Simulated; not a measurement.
Cu3Au

Computed with an electronic-structure code (plane waves, PAW, 420 eV cutoff): PBE, scalar-relativistic, no spin polarisation, Γ-centred 10×10×10 mesh, 0.05 eV Gaussian smearing. The datasets are the program's generated set soft_2.

```xyz
4
Lattice="3.7792 0.0000 0.0000 0.0000 3.7792 0.0000 0.0000 0.0000 3.7792" Properties=species:S:1:pos:R:3 pbc="T T T"
Cu    0.0000    1.8896    1.8896
Cu    1.8896    0.0000    1.8896
Cu    1.8896    1.8896    0.0000
Au    0.0000    0.0000    0.0000
```

The chain of runs began from a cell as deposited in COD, expanded in volume.

The run above is the reference. The same cell was run again with other input settings; several of them aren't fit for production, so the rows show the settings' effect and aren't properties of the material.

| keys changed | outcome | ΔE (meV/atom) | P (GPa) | gap on the mesh (eV) | cell moment (μB) | largest force component (eV/Å) | SCF iterations | rough core-seconds | new warnings |
| --- | --- | --- | --- | --- | --- | --- | --- | --- | --- |
| none (reference) | converged | 0.0 | 0.1 | metal | – | 0.000 | – | – | – |
| scf.lower_state_search: "light"; basis.ecutwfc: 420 → "25.7 Ry" | converged | 9.8 | 0.2 | metal | – | 0.000 | 7 | 3 | cutoff below recommended |
| hamiltonian.dispersion: "d4"; scf.mixing.algorithm: "anderson"; scf.mixing.beta: 0.1; scf.mixing.ndim: 16 | converged | – | -5.8 | metal | – | 0.000 | 13 | 5 | – |
| kpoints.mp_grid.grid: [10, 10, 10] → [3, 3, 3]; basis.ecutwfc: 420 → "22.0 Ry"; scf.mixing.algorithm: "broyden"; scf.mixing.beta: 0.3; scf.mixing.ndim: 2 | converged | 360.0 | 4.3 | metal | – | 0.000 | 13 | 0.6 | cutoff below recommended |
| scf.lower_state_search: "off"; scf.n_extra_bands: 16; crystal.symmetry: {"detect": false} | converged | 0.0 | 0.1 | metal | – | 0.000 | 7 | 50 | – |
| accuracy: "medium" | converged | 0.0 | 0.1 | metal | – | 0.000 | 7 | 3 | – |

ΔE is the energy with the smearing extrapolated to zero. It is left out where the change alters the Hamiltonian or the spin treatment. The varied runs start from atomic densities (corrected by the program's trained start where that serves), with the default search for lower states unless a row changes it.

Problem. What happens with these changes: hamiltonian.hubbard: {"sites": [{"species": "Au", "l": "d", "u_eff": 8.0}], "double_counting": "amf"}?

Solution. outcome converged, P (GPa) 0.1, gap on the mesh (eV) metal, largest force component (eV/Å) 0.000, SCF iterations 10, rough core-seconds 6, new warnings filled band counts differ across k points.

The pair part of a dispersion correction pulls inward (a three-body part mostly pushes out), and in metals and ionic crystals with large ions it often overbinds.

3 further runs (cut off, refused for memory, with changed atoms or starts, or in doubt) are left out.

Of the reference: For elements this heavy, spin–orbit coupling would shift levels and gaps; it isn't included here.

Hardware used for the timed runs behind this: 4 threads of Intel Xeon 6975P-C (Granite Rapids). The hosts were shared with other jobs. The program was a development build.
